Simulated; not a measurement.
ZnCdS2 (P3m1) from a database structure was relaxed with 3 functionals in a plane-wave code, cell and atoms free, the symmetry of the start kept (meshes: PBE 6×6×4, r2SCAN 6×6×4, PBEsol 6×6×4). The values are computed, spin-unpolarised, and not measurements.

The PBE result:
```
CELL_PARAMETERS angstrom
4.00666 0.00000 0.00000
-2.00333 3.46987 0.00000
0.00000 0.00000 6.62283
ATOMIC_POSITIONS crystal
Zn 0.00000 0.00000 0.99988
Cd 0.33333 0.66667 0.50569
S 0.33333 0.66667 0.89156
S 0.00000 0.00000 0.35488
```

The symmetry is P3m1 (No. 156, trigonal); conventional cell a = 4.007 Å, c = 6.623 Å, 23.02 Å³ an atom. Zn is surrounded by 4 S at 2.35–2.42 Å; Cd is surrounded by 4 S at 2.52–2.56 Å; S is surrounded by 3 Zn at 2.42 Å and 1 Cd at 2.56 Å; S is surrounded by 1 Zn at 2.35 Å and 3 Cd at 2.52 Å.

(1) Order the functionals by the relaxed volume, smallest first.
A. r2SCAN
B. PBE
C. PBEsol

(2) What lattice does r2SCAN give?

(3) How does the cell change with PBEsol?

(4) Held at the r2SCAN cell, what mean stress does PBE find, and does its sign point to its own minimum?

## Answers

(1) C (21.86 Å³/atom), A (22.38 Å³/atom), B (23.02 Å³/atom).

(2) a = 3.965 Å, c = 6.577 Å; the volume differs by -2.8 % from PBE's. Zn is surrounded by 4 S at 2.33–2.40 Å; Cd is surrounded by 4 S at 2.50–2.53 Å; S is surrounded by 3 Zn at 2.40 Å and 1 Cd at 2.53 Å (further sites aren't listed).

(3) a = 3.935 Å, c = 6.519 Å; the volume differs by -5.0 % from PBE's. Zn is surrounded by 4 S at 2.31–2.38 Å; Cd is surrounded by 4 S at 2.48–2.51 Å; S is surrounded by 3 Zn at 2.38 Å and 1 Cd at 2.51 Å (further sites aren't listed).

(4) Yes. PBE +1.73 GPa, and its relaxed volume is +2.8 % from r2SCAN's. Compression counts positive, so a positive stress asks for a larger cell.

Wall-clock times with 4 atoms in the input: PBE relaxation, 8.2 s; PBEsol relaxation, 11 s; PBE band structure, 12 s; r2SCAN relaxation, 37 s. They ran on 2 threads of Arm Neoverse V2. Launch command: `dft run input.yaml --threads 2 --pin off --max-ram 2211MiB --backend cpu --events-out ev --progress --plain --runs-dir out`. This isn't a like-for-like benchmark. The hosts were shared, and the program was a development build.
